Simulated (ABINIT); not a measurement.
Wanted: the native input for an ABINIT 10.8.3 (patched build) run.

| Quantity | Value |
| --- | --- |
| Task | single point |
| Functional | PBE |
| Potentials or basis | JTH PAW PBE v2.0 |
| Cutoff | 544 eV |
| k mesh | 9 × 9 × 8 |
| Occupations | fermi-dirac, width 0.05 eV |
| Spin | no spin polarisation |
| Fine-grid cutoff | 1088.46 eV |
| Exchange and correlation inside the PAW spheres | full angular mesh (pawxcdev 0, this build's default; the released program takes 1) |

TiS:

```xyz
2
Lattice="3.2672 0.0000 0.0000 -1.6336 2.8295 0.0000 0.0000 0.0000 3.2171" Properties=species:S:1:pos:R:3 pbc="T T T"
Ti    1.6452    0.9119   -0.0008
S     0.0022   -0.0213    1.5828
```

The cell comes from a database or a generator and needn't be the stable form of this composition.

The cell isn't the ideal one: atoms moved at random, drawn with an rms of 0.05 Å.

These files were run (other wordings do the same):

run.abi

```
# Pseudopotentials
pp_dirpath "./"
pseudos "Ti.GGA_PBE-JTH.xml, S.GGA_PBE-JTH.xml"

# Structure
acell 6.1740579794 6.1740579795 6.0793663138
rprim
     1.0000000000     0.0000000000     0.0000000000
    -0.5000000000     0.8660254038     0.0000000000
     0.0000000000     0.0000000000     1.0000000000
ntypat 2
znucl 22 16
natom 2
typat 1 2
xred
     0.6646890000     0.3222850000    -0.0002640000
    -0.0030870000    -0.0075120000     0.4919900000
chkprim 0
chksymtnons 0
tolsym 1.0e-6

# Plane-wave basis
ecut 20.0
pawecutdg 40.0

# k points
kptopt 1
ngkpt 9 9 8
nshiftk 1
shiftk 0.0 0.0 0.0

# Exchange and correlation
ixc 11

# Bands and occupations
nband 13
occopt 3
tsmear 0.05 eV

# SCF cycle
nstep 100
tolvrs 1.0e-9

# Output
iomode 3
prtwf 0
prtden 0
prteig 0
prtebands 0
```

Potentials or basis: JTH PAW PBE v2.0.

Launch:

```console
$ abinit run.abi > log 2>&1
```

It gave:

* Pressure: 0.4 GPa
* Largest force: 0.222 eV/Å
* Band gap on the k mesh: none (metal or under the smearing width)
* Valence electrons inside the program's atomic spheres: Ti 10.23; S 3.66

Wall time 2.5 min on 1 thread of Intel(R) Xeon(R) Platinum 8259CL CPU @ 2.50GHz (Skylake/Cascade Lake), with other jobs on the host, peak memory 0.22 GiB.
